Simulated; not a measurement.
# NiPt (P4/mmm): equation of state, part 2 of 2

Earlier steps stand in the parts before.

## 8. Single point, PBEsol, collinear spin, ferromagnetic start, 13.93 Å³/atom (volume scaled by 1.06)

input.yaml

```yaml
crystal:
  lattice:
    - [2.7630893621, 0.0, 0.0]
    - [0.0, 2.7630893621, 0.0]
    - [0.0, 0.0, 3.6485009547]
  atoms:
    - { symbol: Pt, position: [0.0, 0.0, 0.0] }
    - { symbol: Ni, position: [0.5, 0.5, 0.5], spin: 1.0 }
hamiltonian:
  xc: pbesol
  pseudopotentials: { kind: paw }
magnetization:
  spin_polarized: true
kpoints:
  mp_grid: { grid: [10, 10, 8] }
scf:
  occupations: { method: fermi_dirac, width: 0.05 }
output:
  forces: true
  stress: true
  eigenvalues: true
```

Potentials or basis: built-in PAW.

The run is started by

```console
dft run input.yaml --threads 2 --pin off --max-ram 5632MiB --backend cpu --events-out ev --progress --plain --runs-dir out
```

Output:

```text
Warning: RAYON_NUM_THREADS=2 ignored (pool sized by the plan → 2); use --threads N
Engine: dft, aarch64-unknown-linux-gnu
Pseudopotentials: kind: paw
Pseudopotential: Pt, paw, valence charge 18, recommended cutoff 420 eV (normal), Pt.paw
Pseudopotential: Ni, paw, valence charge 18, recommended cutoff 420 eV (normal), Ni.paw
Functional definition: PBEsol
  exchange = pbesol_x
  correlation = pbesol_c
Crystal: 2 atoms, lattice volume = 27.855 Å³
Basis set: ecut = 420 eV, 545 PW (Γ), exchange–correlation on 40×40×50 points (8 copies of the dense FFT grid, shifted against one another)
Bands: 23, of which v1, the nominal top of the filled ones, is band 18 counted from 1 (17 counted from 0)
Symmetry: 16 space group operations
Space group: P4/mmm (ITA 123), of the structure as read, at distance tolerance 3.0e-5 Å
Magnetic group: BNS 123.339 (UNI 999), of the structure as read, at distance tolerance 3.0e-5 Å
k-points: 105 of 800
Non-local potential: Pt, projectors of the file, l = 0: 3, l = 1: 2, l = 2: 2, l = 3: 1
Non-local potential: Ni, projectors of the file, l = 0: 3, l = 1: 2, l = 2: 3, l = 3: 1
PAW form: soft (Blöchl's): semilocal exchange-correlation on the pseudo side does not see the compensation charge
PAW frozen core: Pt, regenerated for the run's functional, and the local potential with it (the file was generated under x = pbe(κ = 0.804, μ = 0.2195149727645171), c = pbe(β = 0.06672455060314922))
PAW frozen core: Ni, regenerated for the run's functional, and the local potential with it (the file was generated under x = pbe(κ = 0.804, μ = 0.2195149727645171), c = pbe(β = 0.06672455060314922))
PAW one-centre angular grid: Pt, 590 points (default); XC on 64 Gauss nodes
PAW one-centre angular grid: Ni, 590 points (default); XC on 64 Gauss nodes
Initial density: superposition of atomic densities (chi_scale 0.1, normalization cell)
Starting moments: Σ|m| = 1 μB on 1 of 2 sites
Initial wavefunctions: pseudopotential atomic-orbital guess
Functional: x = pbesol(κ = 0.804, μ = 0.12345679012345678), c = pbesol(β = 0.046)
SCF iter   1: F=—  HF=-18188.285562 eV  |F-HF|=—  |Δ(HF+E_count)|=         —  Δρ=8.46e-2 (↑5.27e-2 ↓8.46e-2)  dr2=5.64e0  dr2_m=3.51e-1  M=0.693 μB ∫|m|=0.711 μB  β_m=0.30  ethr=3.10e-3  ⟨swp⟩=5.5  Hψ=18449  notcnv=0
Mixer restart at iter 1: flushing history
preconditioner: auto → none  [metal: Δε(μ)=0.011 eV  Ē_g=9.215 eV  σ=0.050 eV  W_gap=0.05  n_scr=6 (ndim 8)  ℏωp=31.5 eV  f_vac=0.000  D(μ)=3.81/eV (n_scr^D=56)  sad-step TF]
SCF iter   2: F=—  HF=-18188.479552 eV  |F-HF|=—  |Δ(HF+E_count)|=   1.94e-1  Δρ=4.53e-2 (↑2.44e-2 ↓4.53e-2)  dr2=1.88e0  dr2_m=4.41e-2  M=0.919 μB ∫|m|=0.949 μB  β_m=0.45  ethr=3.10e-3  ⟨swp⟩=2.0  Hψ=7468  notcnv=0  defer=41
SCF iter   3: F=—  HF=-18188.804099 eV  |F-HF|=—  |Δ(HF+E_count)|=   3.25e-1  Δρ=1.87e-2 (↑1.87e-2 ↓1.22e-2)  dr2=6.35e-2  dr2_m=4.37e-2  M=1.148 μB ∫|m|=1.206 μB  β_m=0.53  ethr=3.10e-3  ⟨swp⟩=2.4  Hψ=8561  notcnv=0  defer=39
SCF iter   4: F=—  HF=-18188.840322 eV  |F-HF|=—  |Δ(HF+E_count)|=   3.62e-2  Δρ=1.55e-2 (↑5.03e-3 ↓1.55e-2)  dr2=3.70e-2  dr2_m=2.00e-2  M=1.177 μB ∫|m|=1.246 μB  β_m=0.46  ethr=1.76e-4  ⟨swp⟩=2.2  Hψ=9848  notcnv=0  defer=52
SCF iter   5: F=—  HF=-18188.822065 eV  |F-HF|=—  |Δ(HF+E_count)|=         —  Δρ=7.82e-3 (↑6.90e-3 ↓7.82e-3)  dr2=3.00e-2  dr2_m=4.60e-3  M=1.165 μB ∫|m|=1.240 μB  β_m=0.46  ethr=1.03e-4  ⟨swp⟩=2.1  Hψ=8724  notcnv=0  defer=52
Mixer restart at iter 5: flushing history
SCF iter   6: F=—  HF=-18188.855375 eV  |F-HF|=—  |Δ(HF+E_count)|=   3.33e-2  Δρ=1.20e-2 (↑5.16e-3 ↓1.20e-2)  dr2=5.47e-2  dr2_m=5.79e-3  M=1.196 μB ∫|m|=1.278 μB  β_m=0.31  ethr=8.32e-5  ⟨swp⟩=2.4  Hψ=10065  notcnv=0  defer=52
SCF iter   7: F=—  HF=-18188.838615 eV  |F-HF|=—  |Δ(HF+E_count)|=   1.68e-2  Δρ=2.90e-3 (↑2.47e-3 ↓2.90e-3)  dr2=1.32e-3  dr2_m=1.38e-3  M=1.168 μB ∫|m|=1.248 μB  β_m=0.42  ethr=8.32e-5  ⟨swp⟩=2.0  Hψ=7624  notcnv=0  defer=52
SCF iter   8: F=—  HF=-18188.845399 eV  |F-HF|=—  |Δ(HF+E_count)|=   6.78e-3  Δρ=3.08e-3 (↑6.36e-4 ↓3.08e-3)  dr2=2.17e-3  dr2_m=6.70e-4  M=1.156 μB ∫|m|=1.242 μB  β_m=0.71  ethr=3.66e-6  ⟨swp⟩=2.0  Hψ=6890  notcnv=0  defer=52
SCF iter   9: F=—  HF=-18188.847030 eV  |F-HF|=—  |Δ(HF+E_count)|=   1.63e-3  Δρ=1.32e-3 (↑1.79e-4 ↓1.32e-3)  dr2=3.66e-4  dr2_m=1.15e-4  M=1.152 μB ∫|m|=1.240 μB  β_m=0.69  ethr=3.66e-6  ⟨swp⟩=2.0  Hψ=6385  notcnv=0  defer=52
SCF iter  10: F=—  HF=-18188.847115 eV  |F-HF|=—  |Δ(HF+E_count)|=   8.52e-5  Δρ=3.68e-4 (↑1.79e-4 ↓3.68e-4)  dr2=2.28e-5  dr2_m=1.47e-5  M=1.152 μB ∫|m|=1.240 μB  β_m=0.60  ethr=1.02e-6  ⟨swp⟩=2.0  Hψ=6134  notcnv=0  defer=52
SCF iter  11: F=—  HF=-18188.847117 eV  |F-HF|=—  |Δ(HF+E_count)|=   1.87e-6  Δρ=2.01e-4 (↑3.60e-5 ↓2.01e-4)  dr2=4.38e-6  dr2_m=2.85e-6  M=1.152 μB ∫|m|=1.240 μB  β_m=0.80  ethr=6.32e-8  ⟨swp⟩=2.2  Hψ=6588  notcnv=0  defer=52
SCF iter  12: F=—  HF=-18188.847119 eV  |F-HF|=—  |Δ(HF+E_count)|=   2.04e-6  Δρ=3.20e-5 (↑1.30e-5 ↓3.20e-5)  dr2=3.45e-7  dr2_m=4.34e-8  M=1.152 μB ∫|m|=1.240 μB  β_m=0.74  ethr=1.22e-8  ⟨swp⟩=2.0  Hψ=7283  notcnv=0  defer=52
SCF iter  13: F=—  HF=-18188.847119 eV  |F-HF|=—  |Δ(HF+E_count)|=   6.57e-8  Δρ=1.37e-5 (↑2.79e-6 ↓1.37e-5)  dr2=4.77e-8  dr2_m=1.40e-8  M=1.152 μB ∫|m|=1.240 μB  β_m=0.79  ethr=9.57e-10  ⟨swp⟩=2.2  Hψ=7131  notcnv=0  defer=52
SCF iter  14: F=—  HF=-18188.847119 eV  |F-HF|=—  |Δ(HF+E_count)|=   4.68e-9  Δρ=1.77e-6 (↑5.19e-7 ↓1.77e-6)  dr2=9.35e-10  dr2_m=1.73e-10  M=1.152 μB ∫|m|=1.240 μB  β_m=0.88  ethr=1.32e-10  ⟨swp⟩=2.0  Hψ=5738  notcnv=0  defer=52
SCF iter  15: F=-18188.847119 eV  HF=-18188.847119 eV  |F-HF|=6.91e-10  |Δ(HF+E_count)|=  3.24e-10  Δρ=1.35e-6 (↑3.28e-7 ↓1.35e-6)  dr2=7.44e-10  dr2_m=7.11e-11  M=1.152 μB ∫|m|=1.240 μB  ethr=2.60e-12  ⟨swp⟩=2.8  Hψ=14084  notcnv=0
SCF 1 converged in 15 iterations: F = -18188.847119 eV  dr2 = 7.44e-10
SCF converged after 15 iterations
Magnetization: 1.1515 μB (18.5758 up, 17.4242 down)
Absolute magnetization: 1.2401 μB (∫|ρ↑−ρ↓|, with the PAW one-centre terms)
Spin contamination: 0.0122 ħ² per cell (⟨S²⟩ above its minimum at these occupations)
Per-site moments (μB) at R_I (Å): [(0.3704559274023414, 1.1026350472684472), (0.8162374544015722, 1.1026350472684472)]
Free energy (F): -18188.847119 eV
Harris-Foulkes:  -18188.847119 eV  (|F-HF|=6.91e-10)
Internal energy: -18188.820634 eV  (E = F + TS)
E sigma→0 (E₀):  -18188.833876 eV
Entropy (-TS):   -0.026485 eV (-13.242 meV/atom)
Fermi energy:    19.173674 eV
--- Per-component energies (eV) ---
  E_band       = -461.159948
  E_kinetic    = 916.416541
  E_local      = -5189.766881  (includes V_loc(G=0)·N_el)
  E_nonlocal   = 841.822853
  E_hartree    = 2098.696731
  E_xc         = -343.095164
  E_vxc        = -409.443594  (∫ρ·V_xc dr)
  E_paw        = -10912.898113  (= ΣΔE_a)
  E_vpaw       = -817.581613  (= ΣTr[D̂ρ^β])
  E_aug_tail   = 0.000686  (compensation charges beyond the density's cutoff)
  E_ewald      = -5600.481557
  E_core_change = 0.484270  (= ΣΔE_core)
  E_smearing   = -0.026485  (= −TS)
  E_closure    = 0.000000  (closes the sum)
  Σ components = -18188.847119   (vs F -18188.847119, Δ=0.00e0)
--- Forces (eV/Å), atoms counted from 1 ---
  atom   1  Pt     0.00000000     0.00000000     0.00000000
  atom   2  Ni     0.00000000     0.00000000     0.00000000
  max |Σ_I F_I| component: 0.00e0 eV/Å
--- Stress (GPa, compression-positive) ---
      -17.098758       0.000000       0.000000
        0.000000     -17.098758       0.000000
        0.000000       0.000000     -15.758797
  P = ⅓ Tr σ = -16.6521 GPa (-166.521 kbar)
--- Band table (eV; the first three rows and the last of 210) ---
  k-point 0 ↑: bands = ["-84.0487", "-79.2760", "-44.6169", "-44.5417", "-44.5417", "-33.4133", "-33.3618", "-33.3618", "9.9168", "13.5179", "13.5695", "16.2408", "16.2408", "17.0138", "17.5401", "18.0734", "18.9053", "18.9853", "18.9853", "22.1135", "29.2610", "30.4693", "30.4693"]
  k-point 1 ↑: bands = ["-84.0487", "-79.2760", "-44.6169", "-44.5417", "-44.5417", "-33.4149", "-33.3618", "-33.3618", "10.1172", "13.5689", "13.6404", "16.3067", "16.3067", "16.9373", "17.5799", "18.0013", "18.8132", "18.8132", "18.8594", "21.1321", "30.5119", "30.8801", "30.8801"]
  k-point 2 ↑: bands = ["-84.0487", "-79.2760", "-44.6169", "-44.5416", "-44.5416", "-33.4188", "-33.3619", "-33.3619", "10.6808", "13.7019", "13.8069", "16.5042", "16.5042", "16.7432", "17.6901", "17.8056", "18.3753", "18.3753", "18.7346", "19.3007", "32.0164", "32.0164", "33.0543"]
  k-point 104 ↓: bands = ["-83.0510", "-79.0378", "-43.6257", "-43.6154", "-43.6154", "-33.3379", "-33.3379", "-33.1092", "13.7034", "14.8028", "14.8028", "16.7103", "17.1943", "17.1943", "18.0878", "18.4190", "19.1946", "20.0925", "26.1459", "26.2464", "26.2464", "27.6224", "27.6923"]
```

Run time: 8.7 s. Hardware: 2 threads of Arm Neoverse V1, shared host; peak memory 0.4 GiB.

What came out:

| Property | Result |
| --- | --- |
| Free energy | -18188.8471 eV |
| Pressure | -16.7 GPa |
| Band gap on the k mesh | none (metal or under the smearing width) |
| Net moment | 1.15 μB per cell |
| Absolute moment | 1.24 μB per cell |
| Site moments | Pt +0.37; Ni +0.82 μB |

Caveat: the PAW data sets come from PBE, with cores solved anew for the run's functional, which leaves a small shift of forces and pressure.

## 9. Equation of state, PBEsol, collinear spin, ferromagnetic start

Potentials or basis: built-in PAW.

No new run: the results of the series are fitted here.

What came out:

| Item | Value |
| --- | --- |
| Equilibrium volume | 12.85 Å³/atom |
| Bulk modulus at fixed shape and positions | 252 GPa |
| Pressure derivative of the bulk modulus | 4.9 |

Energy against volume, from the lowest point:
```csv
volume (Å³/atom),energy (meV/atom)
12.351,16.10
12.614,3.37
12.876,0.00
13.139,4.98
13.402,17.37
13.665,36.29
13.928,60.97
```

Caveat: the cell was scaled at fixed shape and fractional positions, which overstates the stiffness of a crystal with free parameters, most of all of layers and chains. The run has no spin-orbit coupling, so splittings on Pt are missing.
